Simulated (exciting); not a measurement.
Runs of exciting sodium on LiBr. Symmetry: Fm-3m, No. 225, cubic system. Conventional cell: a = 5.501 Å, b = 5.501 Å, c = 5.501 Å, α = 90.00°, β = 90.00°, γ = 90.00°. Around Br (site symmetry m-3m) lie 6 Li at 2.75 Å. Li (site symmetry m-3m) is surrounded by 6 Br at 2.75 Å. 

| level | spin | smearing | nempty | maxscl | reducebf | gap on the mesh (eV) |
| --- | --- | --- | --- | --- | --- | --- |
| PBEsol | off | gaussian 0.1 eV | 10 | 60 | - | (b) |
| RPBE | off | gaussian 0.02 eV | 10 | 60 | - | 5.16 |
| PBE | off | gaussian 0.05 eV | 10 | 60 | - | 4.94 |
| LDA | collinear, ferromagnetic start | gaussian 0.05 eV | 20 | 90 | 0.5 | 4.64 |
| BLYP | off | gaussian 0.05 eV | 10 | 60 | - | (a) |

Alike in all rows: task single point; potentials or basis all-electron LAPW+lo, shipped species files, valence relativity zora; cell as given; k mesh 8 × 8 × 8; rgkmax 7.6.

Q: Estimate the missing entries.

A: (a) 5.09; (b) 4.77.

Caveats: this treatment of relativity tilts energy against volume in heavier elements, by up to 2 % in the volume.

A k mesh can miss the band edges, and the runs leave out spin-orbit coupling on Br.

Wall time of the runs with 2 atoms in the input: PBE single point, 1.7 min; PBEsol single point, 1.8 min; RPBE single point, 1.8 min; LDA single point, 2 min; BLYP single point, 2.2 min. They ran on one thread of Arm Neoverse V2. The times give a sense of scale, and aren't a controlled comparison. The hosts were shared with other jobs.
